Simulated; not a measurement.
## ZnO with Al replacing Zn — gradients around a point defect

Defect: Al replacing Zn, cell charge +1, 48 atoms; a supercell of ZnO (wurtzite type, P6_3mc) built from a COD entry, with the ions relaxed around the defect (PBE).

```cif
data_structure
_symmetry_space_group_name_H-M 'P 1'
_symmetry_Int_Tables_number 1
_cell_length_a 9.7482
_cell_length_b 6.4988
_cell_length_c 10.4076
_cell_angle_alpha 90.000
_cell_angle_beta 90.000
_cell_angle_gamma 120.000
_cell_volume 571.00
loop_
_atom_site_label
_atom_site_type_symbol
_atom_site_fract_x
_atom_site_fract_y
_atom_site_fract_z
_atom_site_occupancy
Al1 Al 0.11106 0.33336 0.00109 1
Zn2 Zn 0.11099 0.33312 0.50109 1
Zn3 Zn 0.10835 0.83126 0.00058 1
Zn4 Zn 0.11174 0.83392 0.50107 1
Zn5 Zn 0.44676 0.33785 0.00062 1
Zn6 Zn 0.44423 0.33340 0.50023 1
Zn7 Zn 0.44481 0.83139 0.00161 1
Zn8 Zn 0.44394 0.83277 0.49998 1
Zn9 Zn 0.77611 0.33309 0.99985 1
Zn10 Zn 0.77769 0.33226 0.50021 1
Zn11 Zn 0.77927 0.83305 0.00052 1
Zn12 Zn 0.77845 0.83471 0.49992 1
Zn13 Zn 0.22278 0.16617 0.25009 1
Zn14 Zn 0.22255 0.16818 0.74956 1
Zn15 Zn 0.22236 0.66767 0.25038 1
Zn16 Zn 0.22236 0.66553 0.74949 1
Zn17 Zn 0.55531 0.16659 0.25095 1
Zn18 Zn 0.55505 0.16598 0.74871 1
Zn19 Zn 0.55654 0.66738 0.25150 1
Zn20 Zn 0.55606 0.66748 0.74847 1
Zn21 Zn 0.88796 0.16635 0.24962 1
Zn22 Zn 0.88920 0.16687 0.74989 1
Zn23 Zn 0.88831 0.66563 0.25197 1
Zn24 Zn 0.88826 0.66608 0.74791 1
O25 O 0.11134 0.33351 0.17398 1
O26 O 0.11101 0.33318 0.69214 1
O27 O 0.11097 0.83325 0.18930 1
O28 O 0.11306 0.83491 0.69401 1
O29 O 0.44398 0.33380 0.18986 1
O30 O 0.44334 0.33272 0.69231 1
O31 O 0.44361 0.83197 0.19062 1
O32 O 0.44276 0.83197 0.69188 1
O33 O 0.77789 0.33315 0.18928 1
O34 O 0.77789 0.33144 0.69228 1
O35 O 0.77897 0.83426 0.18990 1
O36 O 0.77879 0.83589 0.69175 1
O37 O 0.22140 0.16702 0.43923 1
O38 O 0.21241 0.17993 0.94696 1
O39 O 0.22109 0.66484 0.43939 1
O40 O 0.21186 0.63845 0.94678 1
O41 O 0.55532 0.16647 0.44126 1
O42 O 0.55234 0.16298 0.94078 1
O43 O 0.55592 0.66700 0.44163 1
O44 O 0.55803 0.67043 0.94002 1
O45 O 0.89048 0.16813 0.43862 1
O46 O 0.90881 0.18209 0.94652 1
O47 O 0.88949 0.66673 0.44216 1
O48 O 0.88907 0.66575 0.93921 1
```

Sites (sets of like atoms) are named by element and the number of their first atom in this list.

The defect sits at fractional position (0.1111, 0.3334, 0.0011).

Computed with an electronic-structure code: DFT, PBE, plane waves and PAW (field gradients read without the response of the frozen cores, which leaves them typically 4 to 6 % off), scalar-relativistic, 420 eV cutoff, Γ-centred 3×4×3 k-points, Fermi–Dirac smearing 0.01 eV, cell charge +1.

V_zz is the principal component of the electric field gradient with the largest magnitude, η = (V_xx − V_yy)/V_zz and C_Q = eQV_zz/h.

Moments used: Q(27Al) = 146.6 mb; Q(17O) = -25.58 mb; Q(67Zn) = 122.0 mb.

**Question.** What gradients do the nuclei at and around the defect feel?

**Answer.** The run is not spin-polarised.

```json
{"site": "Al", "atoms alike": "1", "distance (Å)": "0.00", "V_zz (10²¹ V/m²)": "0.16", "η": "0.87", "C_Q (MHz)": "0.555"}
{"site": "O25", "atoms alike": "1", "distance (Å)": "1.80", "V_zz (10²¹ V/m²)": "0.30", "η": "0.41", "C_Q (MHz)": "-0.186"}
{"site": "O46", "atoms alike": "1", "distance (Å)": "1.80", "V_zz (10²¹ V/m²)": "-0.76", "η": "0.98", "C_Q (MHz)": "0.471"}
{"site": "O40", "atoms alike": "1", "distance (Å)": "1.81", "V_zz (10²¹ V/m²)": "1.05", "η": "0.87", "C_Q (MHz)": "-0.646"}
{"site": "O38", "atoms alike": "1", "distance (Å)": "1.81", "V_zz (10²¹ V/m²)": "-1.07", "η": "0.91", "C_Q (MHz)": "0.664"}
{"site": "Zn21", "atoms alike": "1", "distance (Å)": "3.20", "V_zz (10²¹ V/m²)": "2.51", "η": "0.17", "C_Q (MHz)": "7.41"}
{"site": "Zn4", "atoms alike": "1", "distance (Å)": "6.13", "V_zz (10²¹ V/m²)": "1.09", "η": "0.19", "C_Q (MHz)": "3.21"}
{"site": "O41", "atoms alike": "1", "distance (Å)": "6.75", "V_zz (10²¹ V/m²)": "-0.16", "η": "1.00", "C_Q (MHz)": "0.096"}
```

The nearest sites are listed, then the nearest (where missing) and the farthest of each element: 8 of 48 sites, with |V_zz| up to 3.71 on the others.

In the pure host the sites of O and Zn aren't cubic and carry a gradient already, which isn't given here, so their values aren't the defect's effect alone.

The impurity has 4 O at 1.80–1.81 Å.

The defect repeats with the cell of 48 atoms, so it feels its images. Zn4 and O41 lie about as near to a second image as to the first, so V_zz and η there (zeros too) aren't those beside a lone defect. The shape of the repeated cell lowers the symmetry of the defect's site from 3m to 1, so η and the spread among like neighbours partly reflect the cell. A uniform background compensates the cell's charge. With a gap of 0.8 eV on this mesh, small gradients can still move by 0.1 × 10²¹ V/m² or more as the k-mesh gets denser. Where η is near 1 the sign of V_zz means little.

The relaxation (6 steps) took 2.8 min of wall time (11 min of CPU time) and 4.8 GiB at its peak, on 4 threads of AMD EPYC 9R45 96-Core Processor (Zen 5) (x86_64; 16 cores open to the job, memory cap 8.0 GiB, no GPU), a shared host with a load of 0.3 a core.
